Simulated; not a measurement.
# LaSe (Pm-3m): equation of state with a fit in Python

A script is to give an equation of state with a fit; the system is LaSe (Pm-3m).

All numbers are computed with an electronic-structure code, driven from Python. Level of theory: DFT PBE, plane waves, PAW.

## 1. Starting point

The structure is cubic, space group Pm-3m (No. 221). Conventional cell: a = 3.714 Å, b = 3.714 Å, c = 3.714 Å, α = 90.00°, β = 90.00°, γ = 90.00°. La (site symmetry m-3m) is surrounded by 8 Se at 3.22 Å. Around Se (site symmetry m-3m) lie 8 La at 3.22 Å.

No structure file is read: the coordinates are typed or built in the script.

## 2. Script

The input, lase.py:

```python
'''Equation of state of LaSe.'''

import dft as az
from ase.eos import EquationOfState
from ase.units import GPa
import numpy as np

vectors0 = np.array([
    [3.713578, 0.0, 0.0],
    [0.0, 3.713578, 0.0],
    [0.0, 0.0, 3.713578],
])
sites = [
    ('La', (0.0, 0.0, 0.0)),
    ('Se', (0.5, 0.5, 0.5)),
]


def build(cell):
    crystal = az.Crystal(lattice=az.Lattice.of(cell))
    for symbol, position in sites:
        crystal = crystal.atom(symbol, position)
    return crystal

# scale the volume, keep shape and fractions
volumes, energies = [], []
for scale in np.linspace(0.88, 1.12, 7):
    cell = vectors0 * scale ** (1 / 3)
    calculation = (
        build(cell).calculation()
        .pseudopotentials('paw')
        .basis(550)
        .occupations('Fermi-Dirac', width=0.05)
        .functional('pbe')
        .kpoints(6, 6, 6)
    )
    r = calculation.run(threads=1, pin='off').report
    volumes.append(abs(np.linalg.det(cell)) / len(sites))
    energies.append(r['free_energy_ev'] / len(sites))
    print(f'V = {volumes[-1]:8.4f} A^3/atom  F = {energies[-1]:.5f} eV/atom')

eos = EquationOfState(volumes, energies, eos='vinet')
v0, e0, bulk = eos.fit()
print(f'V0 = {v0:.4f} A^3/atom, E0 = {e0:.5f} eV/atom, B = {bulk / GPa:.1f} GPa')
eos.plot('eos.png')
```

## 3. What the engine is handed

The engine receives this input (first run):

```yaml
crystal:
  lattice:
    - [3.5586622739903, 0.0, 0.0]
    - [0.0, 3.5586622739903, 0.0]
    - [0.0, 0.0, 3.5586622739903]
  atoms:
    - { symbol: La, position: [0.0, 0.0, 0.0] }
    - { symbol: Se, position: [0.5, 0.5, 0.5] }
basis:
  ecutwfc: 550.0
kpoints:
  mp_grid:
    grid: [6, 6, 6]
hamiltonian:
  xc: pbe
  pseudopotentials:
    kind: paw
scf:
  occupations:
    method: fermi_dirac
    width: 0.05
```

## 4. Launch

Started as:

```console
$ python lase.py
```

Standard output:

```text
V =  22.5336 A^3/atom  F = -5861.23178 eV/atom
V =  23.5578 A^3/atom  F = -5861.29106 eV/atom
V =  24.5821 A^3/atom  F = -5861.32326 eV/atom
V =  25.6063 A^3/atom  F = -5861.33362 eV/atom
V =  26.6306 A^3/atom  F = -5861.32633 eV/atom
V =  27.6549 A^3/atom  F = -5861.30478 eV/atom
V =  28.6791 A^3/atom  F = -5861.27170 eV/atom
V0 = 25.6594 A^3/atom, E0 = -5861.33366 eV/atom, B = 68.2 GPa
```

Wall time 9.3 s (1 thread, shared host).

## 5. Inputs of later runs

The engine's inputs for some of the other runs:

Run 2, against run 1:

```diff
@@ -3,3 +3,3 @@
-    - [3.5586622739903, 0.0, 0.0]
-    - [0.0, 3.5586622739903, 0.0]
-    - [0.0, 0.0, 3.5586622739903]
+    - [3.611784468092167, 0.0, 0.0]
+    - [0.0, 3.611784468092167, 0.0]
+    - [0.0, 0.0, 3.611784468092167]
```

Run 3, against run 1:

```diff
@@ -3,3 +3,3 @@
-    - [3.5586622739903, 0.0, 0.0]
-    - [0.0, 3.5586622739903, 0.0]
-    - [0.0, 0.0, 3.5586622739903]
+    - [3.6633883610271996, 0.0, 0.0]
+    - [0.0, 3.6633883610271996, 0.0]
+    - [0.0, 0.0, 3.6633883610271996]
```

Run 7, against run 1:

```diff
@@ -3,3 +3,3 @@
-    - [3.5586622739903, 0.0, 0.0]
-    - [0.0, 3.5586622739903, 0.0]
-    - [0.0, 0.0, 3.5586622739903]
+    - [3.856546372352804, 0.0, 0.0]
+    - [0.0, 3.856546372352804, 0.0]
+    - [0.0, 0.0, 3.856546372352804]
```

Lines on the test bed's own set-up are left out of the output.

## 6. The engine's runs

One row for each of the 7 runs:

```
run  volume (Å³/atom)  energy from run 4 (meV/atom)  SCF cycles  CPU time (s)
  1            22.534                        101.84           6           1.1
  2            23.558                         42.56           6          0.99
  3            24.582                         10.36           6             1
  4            25.606                          0.00           6           1.1
  5            26.631                          7.29           6           1.1
  6            27.655                         28.84           6           1.1
  7            28.679                         61.92           7           1.3
```

Energies are free energies F = E - TS of the smeared occupations. 

## 7. Summary of results

| quantity | value |
| --- | --- |
| runs compared | 7 |
| range of energy | 101.84 meV/atom |
| lowest point, volume (Å³/atom) | 25.606 |
| equilibrium volume (fit) | 25.66 Å³/atom |
| bulk modulus (fit) | 68 GPa |

A third-order Birch-Murnaghan fit through the 7 points (the script's own form differs a little) has its minimum at 25.66 Å³ an atom, 0.2 % above the typed cell, with a bulk modulus of 68 GPa and dB/dP = 4.3. From that minimum the energy rises by 101.9 meV an atom on the compressed side and 61.9 meV on the expanded side. Reading the output:
- For a metal this k-point mesh is coarse: on a finer one energies can move by several to tens of meV an atom and pressures by half a GPa or more, differences at one mesh by less.
- This cell is a computed structure, which may not be the phase found in nature.
